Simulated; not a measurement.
# NaNbO3: input and output of an SCF run

NaNbO3 is taken as an experimental structure (space group Pm-3m), 5 atoms in the cell. Source: COD entry 1011064; the sample's temperature and pressure aren't taken into account, and it need not be the stable phase.

All numbers below come from an electronic-structure code, DFT, r2SCAN+U, PAW, plane waves, scalar-relativistic.

Input:

```yaml
crystal:
  lattice:
    - [3.906, 0.0, 0.0]
    - [0.0, 3.906, 0.0]
    - [0.0, 0.0, 3.906]
  atoms:
    - { symbol: Na, position: [0.0, 0.0, 0.0] }
    - { symbol: Nb, position: [0.5, 0.5, 0.5], spin: 1.0 }
    - { symbol: O, position: [0.5, 0.5, 0.0] }
    - { symbol: O, position: [0.0, 0.5, 0.5] }
    - { symbol: O, position: [0.5, 0.0, 0.5] }
magnetization:
  spin_polarized: true
hamiltonian:
  xc: r2scan
  pseudopotentials: { kind: paw }
  hubbard: { sites: [{ species: Nb, l: d, u_eff: 1.0 }] }
basis:
  ecutwfc: 500
kpoints:
  mp_grid: { grid: [5, 5, 5] }
scf:
  occupations: { method: fermi_dirac, width: 0.03 }
  lower_state_search: "off"
output:
  forces: true
  stress: true
```

Output (shortened):

```
Na: projections on atomic orbitals take those of the free atom [He] 2s2 2p6 3s1, of charge +0.00 (hamiltonian.pseudopotentials.projection_atoms); the dataset's partial waves leave at most 1.8e-8 of an orbital's norm unspanned inside its sphere
Nb: projections on atomic orbitals take those of the free atom [Ar 3d10] 4s2 4p6 4d4 5s1, of charge +0.00 (hamiltonian.pseudopotentials.projection_atoms); the dataset's partial waves leave at most 4.9e-6 of an orbital's norm unspanned inside its sphere
O: projections on atomic orbitals take those of the free atom [He] 2s2 2p4, of charge +0.00 (hamiltonian.pseudopotentials.projection_atoms); the dataset's partial waves leave at most 1.9e-8 of an orbital's norm unspanned inside its sphere
Pseudopotentials: kind: paw
Pseudopotential: Na, paw, valence charge 9, recommended cutoff 500 eV (meta_gga), Na.paw
Pseudopotential: Nb, paw, valence charge 13, recommended cutoff 500 eV (meta_gga), Nb.paw
Pseudopotential: O, paw, valence charge 6, recommended cutoff 500 eV (meta_gga), O.paw
Functional definition: r2SCAN
Crystal: 5 atoms, lattice volume = 59.593 Å³
Basis set: ecut = 500 eV, 1503 PW (Γ), exchange–correlation on 120×120×120 points (64 copies of the dense FFT grid, shifted against one another)
Bands: 26, of which v1, the nominal top of the filled ones, is band 20 counted from 1 (19 counted from 0)
Symmetry: 48 space group operations
Space group: Pm-3m (ITA 221), of the structure as read, at distance tolerance 3.9e-5 Å
Magnetic group: BNS 221.92 (UNI 1594), of the structure as read, at distance tolerance 3.9e-5 Å
k-points: 10 of 125
Non-local potential: Na, projectors of the file, l = 0: 3, l = 1: 2, l = 2: 1
Non-local potential: Nb, projectors of the file, l = 0: 3, l = 1: 2, l = 2: 2, l = 3: 1
Non-local potential: O, projectors of the file, l = 0: 2, l = 1: 2, l = 2: 1
PAW frozen core: Na, regenerated for the run's functional (the file was generated under x = pbe(κ = 0.804, μ = 0.2195149727645171), c = pbe(β = 0.06672455060314922))
PAW frozen core: Nb, regenerated for the run's functional (the file was generated under x = pbe(κ = 0.804, μ = 0.2195149727645171), c = pbe(β = 0.06672455060314922))
PAW frozen core: O, regenerated for the run's functional (the file was generated under x = pbe(κ = 0.804, μ = 0.2195149727645171), c = pbe(β = 0.06672455060314922))
Initial density: superposition of atomic densities (chi_scale 0.1, normalization cell, long waves kept (reshape's long-wave potential 0.01 eV rms))
Starting moments: Σ|m| = 1 μB on 1 of 5 sites
Initial wavefunctions: pseudopotential atomic-orbital guess
Functional: x = r2scan, c = r2scan; τ floored in thin density (d = 2e-4 eV/Å³)
SCF iter   1: F=-7759.664472 eV  HF=-7763.643583 eV  |F-HF|=3.98e0  |Δ(HF+E_count)|=         —  Δρ=6.20e-2 (↑6.20e-2 ↓5.11e-2)  dr2=6.27e0  dr2_τ=2.02e-1  dr2_m=3.48e-1  M=0.000 μB ∫|m|=0.212 μB  β_m=0.30  ethr=3.10e-3  ⟨swp⟩=6.0  Hψ=2151  notcnv=0
preconditioner: auto → Resta (q_TF=auto, 2.553 Å⁻¹)  ε∞=3.8  [insulator: Δε(μ)=3.738 eV  Ē_g=14.143 eV  σ=0.030 eV  W_gap=1.00  n_scr=18 (ndim 8)  ℏωp=23.6 eV  f_vac=0.000  D(μ)=0.00/eV (n_scr^D=0)  ε∞_Penn≈3.8]
spin=Collinear: Resta preconditioning applied to the charge; magnetization (m = ρ↑ − ρ↓) channel mixes plain (no charge-response kernel on spin).
SCF iter   2: F=-7762.005667 eV  HF=-7762.728989 eV  |F-HF|=7.23e-1  |Δ(HF+E_count)|=   9.15e-1  Δρ=3.72e-2 (↑3.72e-2 ↓3.13e-2)  dr2=1.78e0  dr2_τ=4.40e-2  dr2_m=1.72e-1  M=0.000 μB ∫|m|=0.213 μB  β_m=0.30  ethr=3.10e-3  ⟨swp⟩=2.1  Hψ=1149  notcnv=0  defer=31  κ⁻¹=1.0e0(r=1)
SCF iter   3: F=-7762.570426 eV  HF=-7762.558466 eV  |F-HF|=1.20e-2  |Δ(HF+E_count)|=   1.71e-1  Δρ=2.07e-2 (↑1.99e-2 ↓2.07e-2)  dr2=3.11e-1  dr2_τ=2.34e-2  dr2_m=8.68e-2  M=0.000 μB ∫|m|=0.196 μB  β_m=0.30  ethr=3.10e-3  ⟨swp⟩=2.0  Hψ=959  notcnv=0  defer=31  κ⁻¹=1.7e-2(r=2)
SCF iter   4: F=-7762.619905 eV  HF=-7762.592848 eV  |F-HF|=2.71e-2  |Δ(HF+E_count)|=   3.44e-2  Δρ=1.02e-2 (↑1.01e-2 ↓1.02e-2)  dr2=3.74e-2  dr2_τ=1.45e-3  dr2_m=4.62e-2  M=0.000 μB ∫|m|=0.157 μB  β_m=0.30  ethr=7.77e-4  ⟨swp⟩=2.4  Hψ=1109  notcnv=0  defer=29  κ⁻¹=1.3e-3(r=3)
SCF iter   5: F=-7762.628822 eV  HF=-7762.611802 eV  |F-HF|=1.70e-2  |Δ(HF+E_count)|=   1.90e-2  Δρ=8.09e-3 (↑6.21e-3 ↓8.09e-3)  dr2=9.31e-3  dr2_τ=7.76e-4  dr2_m=2.47e-2  M=0.000 μB ∫|m|=0.131 μB  β_m=0.30  ethr=9.36e-5  ⟨swp⟩=2.3  Hψ=931  notcnv=0  defer=28  κ⁻¹=7.2e-4(r=4)
SCF iter   6: F=-7762.633228 eV  HF=-7762.622131 eV  |F-HF|=1.11e-2  |Δ(HF+E_count)|=   1.03e-2  Δρ=5.13e-3 (↑5.13e-3 ↓4.96e-3)  dr2=5.38e-4  dr2_τ=2.86e-4  dr2_m=1.36e-2  M=0.000 μB ∫|m|=0.107 μB  β_m=0.30  ethr=2.33e-5  ⟨swp⟩=2.0  Hψ=1044  notcnv=0  defer=28  κ⁻¹=2.2e-6(r=5)
SCF iter   7: F=-7762.632890 eV  HF=-7762.628966 eV  |F-HF|=3.92e-3  |Δ(HF+E_count)|=   6.84e-3  Δρ=4.31e-3 (↑3.42e-3 ↓4.31e-3)  dr2=2.14e-3  dr2_τ=1.24e-4  dr2_m=7.58e-3  M=0.000 μB ∫|m|=0.088 μB  β_m=0.30  ethr=1.34e-6  ⟨swp⟩=2.0  Hψ=1019  notcnv=0  defer=28
Mixer restart at iter 7: flushing history
spin-set hold released at iteration 7 (site moments contracting): the magnetisation degrees of freedom join the quasi-Newton model from the next iteration; the mixer history was flushed
SCF iter   8: F=-7762.634781 eV  HF=-7762.631452 eV  |F-HF|=3.33e-3  |Δ(HF+E_count)|=   2.49e-3  Δρ=2.98e-3 (↑2.72e-3 ↓2.98e-3)  dr2=2.58e-4  dr2_τ=6.58e-5  dr2_m=4.33e-3  M=0.000 μB ∫|m|=0.073 μB  β_m=0.30  ethr=1.34e-6  ⟨swp⟩=2.0  Hψ=942  notcnv=0  defer=28  κ⁻¹=1.0e0(r=1)
SCF iter   9: F=-7762.635685 eV  HF=-7762.634838 eV  |F-HF|=8.47e-4  |Δ(HF+E_count)|=   3.39e-3  Δρ=1.50e-3 (↑1.50e-3 ↓1.24e-3)  dr2=6.25e-5  dr2_τ=1.66e-5  dr2_m=1.02e-3  M=0.000 μB ∫|m|=0.045 μB  β_m=0.30  ethr=6.45e-7  ⟨swp⟩=2.0  Hψ=922  notcnv=0  defer=28  κ⁻¹=8.2e-2(r=2)
SCF iter  10: F=-7762.636021 eV  HF=-7762.635910 eV  |F-HF|=1.10e-4  |Δ(HF+E_count)|=   1.07e-3  Δρ=6.16e-4 (↑6.16e-4 ↓5.48e-4)  dr2=1.46e-5  dr2_τ=3.87e-6  dr2_m=1.78e-4  M=0.000 μB ∫|m|=0.022 μB  β_m=0.30  ethr=1.56e-7  ⟨swp⟩=2.3  Hψ=905  notcnv=0  defer=28  κ⁻¹=1.7e-2(r=3)
SCF iter  11: F=-7762.636085 eV  HF=-7762.636038 eV  |F-HF|=4.76e-5  |Δ(HF+E_count)|=   1.27e-4  Δρ=4.09e-4 (↑3.64e-4 ↓4.09e-4)  dr2=3.11e-6  dr2_τ=1.98e-6  dr2_m=8.01e-5  M=0.000 μB ∫|m|=0.013 μB  β_m=0.30  ethr=3.64e-8  ⟨swp⟩=2.2  Hψ=887  notcnv=0  defer=28  κ⁻¹=2.5e-3(r=4)
SCF iter  12: F=-7762.636118 eV  HF=-7762.636120 eV  |F-HF|=1.83e-6  |Δ(HF+E_count)|=   8.23e-5  Δρ=1.00e-4 (↑1.00e-4 ↓8.74e-5)  dr2=2.48e-6  dr2_τ=1.66e-7  dr2_m=3.19e-6  M=0.000 μB ∫|m|=0.002 μB  β_m=0.30  ethr=7.76e-9  ⟨swp⟩=3.0  Hψ=1079  notcnv=0  defer=28  κ⁻¹=6.9e-5(r=5)
SCF iter  13: F=-7762.636121 eV  HF=-7762.636121 eV  |F-HF|=1.99e-7  |Δ(HF+E_count)|=   9.86e-7  Δρ=1.63e-5 (↑1.63e-5 ↓1.27e-5)  dr2=2.83e-8  dr2_τ=4.57e-9  dr2_m=1.03e-7  M=0.000 μB ∫|m|=0.000 μB  β_m=0.30  ethr=2.50e-10  ⟨swp⟩=3.0  Hψ=2172  notcnv=0  κ⁻¹=3.9e-6(r=6)
iter 14 did not close the SCF: its close was put off for a magnetic moment that had not settled (scf_convergence_deferred on its scf_iter line)
SCF iter  14: F=-7762.636121 eV  HF=-7762.636121 eV  |F-HF|=9.05e-8  |Δ(HF+E_count)|=   1.47e-7  Δρ=9.58e-6 (↑9.58e-6 ↓9.06e-6)  dr2=8.85e-9  dr2_τ=1.53e-9  dr2_m=4.42e-8  M=0.000 μB ∫|m|=0.000 μB  β_m=0.30  ethr=7.07e-11  ⟨swp⟩=3.5  Hψ=1483  notcnv=0  κ⁻¹=2.4e-6(r=7)
iter 15 did not close the SCF: its close was put off for a magnetic moment that had not settled (scf_convergence_deferred on its scf_iter line)
SCF iter  15: F=-7762.636121 eV  HF=-7762.636121 eV  |F-HF|=2.16e-9  |Δ(HF+E_count)|=   1.14e-7  Δρ=1.67e-6 (↑1.67e-6 ↓1.64e-6)  dr2=6.48e-10  dr2_τ=6.98e-11  dr2_m=1.30e-9  M=0.000 μB ∫|m|=0.000 μB  β_m=0.30  ethr=2.21e-11  ⟨swp⟩=1.9  Hψ=1648  notcnv=0  κ⁻¹=1.2e-7(r=8)
iter 16 did not close the SCF: its close was put off for a magnetic moment that had not settled (scf_convergence_deferred on its scf_iter line)
SCF iter  16: F=-7762.636121 eV  HF=-7762.636121 eV  |F-HF|=7.70e-10  |Δ(HF+E_count)|=   2.05e-9  Δρ=1.06e-6 (↑1.06e-6 ↓1.05e-6)  dr2=2.54e-10  dr2_τ=3.00e-11  dr2_m=4.90e-10  M=0.000 μB ∫|m|=0.000 μB  β_m=0.30  ethr=1.62e-12  ⟨swp⟩=1.0  Hψ=1412  notcnv=0  κ⁻¹=7.8e-8(r=8)
SCF iter  17: F=-7762.636121 eV  HF=-7762.636121 eV  |F-HF|=2.91e-11  |Δ(HF+E_count)|=   1.08e-9  Δρ=2.19e-7 (↑1.84e-7 ↓2.19e-7)  dr2=1.19e-11  dr2_τ=1.13e-12  dr2_m=1.69e-11  M=0.000 μB ∫|m|=0.000 μB  ethr=1.00e-12  ⟨swp⟩=1.0  Hψ=1492  notcnv=0
WARN: the starting moments were not kept: the SCF closed with an absolute magnetisation of 4.3e-6 μB, where they sum to 1 μB in size (1 site). That is at most 0.1 of that sum. Measured as dr2_m measures the in/out step, that magnetisation stands 3.7e-12 eV from none, at or under the dr2_threshold of 1.0e-7 eV: it is no larger than a step whose dr2_m would equal this threshold. The system may hold no moment; this SCF shows only that its start led to no more than that. [...]
SCF 1 converged in 17 iterations: F = -7762.636121 eV  dr2 = 1.19e-11
  greatest PAW one-centre occupation: 1.001 electrons in one spin orbital (limit 2), on the Nb atom at site 1 (counted from 0), in its partial waves of l = 0
this state was not tested for a lower state beside it, because the mixer in use, unlike msr1, does not test its closes by its own steps (another_mixer; see scf.mixing.algorithm and scf.lower_state_search)
SCF converged after 17 iterations
Magnetization: 0.0000 μB (20.0000 up, 20.0000 down)
Absolute magnetization: 0.0000 μB (∫|ρ↑−ρ↓|, with the PAW one-centre terms)
Spin contamination: 0.0000 ħ² per cell (⟨S²⟩ above its minimum at these occupations)
Per-site moments (μB) at R_I (Å): [(2.1513e-8, 1.1393), (-5.2861e-7, 0.8056), (5.7254e-7, 0.8056), (5.7254e-7, 0.8056), (5.7254e-7, 0.8056)]
Free energy (F): -7762.636121 eV
Harris-Foulkes:  -7762.636121 eV  (|F-HF|=2.91e-11)
Internal energy: -7762.636121 eV  (E = F + TS)
E sigma→0 (E₀):  -7762.636121 eV
Fermi energy:    8.579587 eV
--- Per-component energies (eV) ---
  E_band       = -399.845238
  E_kinetic    = 1048.689360
  E_local      = -3094.642458  (includes V_loc(G=0)·N_el)
  E_nonlocal   = 370.404396
  E_hartree    = 1058.697120
  E_xc         = -429.545667
  E_vxc        = -613.156676  (∫ρ·V_xc dr)
  E_hubbard    = 1.049773  (on-site DFT+U / exact-exchange correction)
  E_vhub       = 0.581215  (the Hubbard potential's part of the band-sum identity)
  E_paw        = -3836.194180  (= ΣΔE_a)
  E_vpaw       = -269.609463  (= ΣTr[D̂ρ^β])
  E_aug_tail   = 0.003435  (compensation charges beyond the density's cutoff)
  E_vtau       = 40.490879  (kinetic-family band-sum trace: ∫τ·v_τ [+ j·A + Jᵃ·Aᵃ] dr)
  E_ewald      = -2880.783380
  E_core_change = -0.314521  (= ΣΔE_core)
  E_smearing   = -0.000000  (= −TS)
  E_closure    = -0.000000  (closes the sum)
  Σ components = -7762.636121   (vs F -7762.636121, Δ=0.00e0)
--- Forces (eV/Å), atoms counted from 1 ---
  atom   1  Na    -0.00000000     0.00000000    -0.00000000
  atom   2  Nb    -0.00000000    -0.00000000     0.00000000
  atom   3  O      0.00000000    -0.00000000    -0.00000000
  atom   4  O      0.00000000     0.00000000    -0.00000000
  atom   5  O     -0.00000000    -0.00000000    -0.00000000
  max |Σ_I F_I| component: 1.47e-29 eV/Å
--- Stress (GPa, compression-positive) ---
        7.107625       0.000000       0.000000
        0.000000       7.107625       0.000000
        0.000000       0.000000       7.107625
  P = ⅓ Tr σ = 7.1076 GPa (71.076 kbar)
```

A static U favours moments and orbital order; the result depends on U and need not be the measured state. For a metal this mesh leaves errors of several meV/atom. The program warns that the starting moments weren't kept.

The run took 5.8 s on 2 threads of Arm Neoverse V2, with other jobs on the host, peak memory 0.46 GiB.
